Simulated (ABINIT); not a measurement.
AlGaN2 in ABINIT: the effect of functional

The system is AlGaN2.

```xyz
4
Lattice="3.1453 0.0000 0.0000 -1.5726 2.7239 0.0000 0.0000 0.0000 5.0969" Properties=species:S:1:pos:R:3 pbc="T T T"
Ga    1.5726    0.9080    2.5340
Al    0.0000    0.0000    5.0931
N     0.0000    0.0000    3.2017
N     1.5726    0.9080    0.5699
```

The cell comes from a database or a generator and needn't be the stable form of this composition.

Alike in all runs:

```yaml
Program: ABINIT 10.8.3 (patched build)
Task: band structure
k_mesh: 10 × 10 × 5
Occupations: fermi-dirac, width 0.05 eV
Spin: no spin polarisation
```

One run gave: gap on the mesh 3.36 eV; pressure 2.8 GPa; largest force 0.06 eV/Å. Which functional did it use?
A. r2SCAN
B. PBEsol
C. LDA

A.

```tsv
functional	potentials or basis	cutoff	gap on the mesh (eV)	pressure (GPa)	largest force (eV/Å)
LDA	JTH PAW LDA v2.0	707 eV	2.89	-5.2	0.16
PBEsol	JTH PAW PBE v2.0	707 eV	2.81	1.0	0.15
r2SCAN	JTH PAW PBE v2.0	844 eV	3.36	2.8	0.06
```

Caveats: the PAW data sets were made with another functional, which shifts forces and pressure a little (some runs).

Wall time of the runs with 4 atoms in the input: LDA band structure, 98 s; PBEsol band structure, 1.8 min; r2SCAN band structure, 6.1 min. They ran on one thread of Arm Neoverse V2. Launch command: `abinit run.abi > log 2>&1`. The times give a sense of scale, and aren't a controlled comparison. The hosts were shared, so the times are rough.
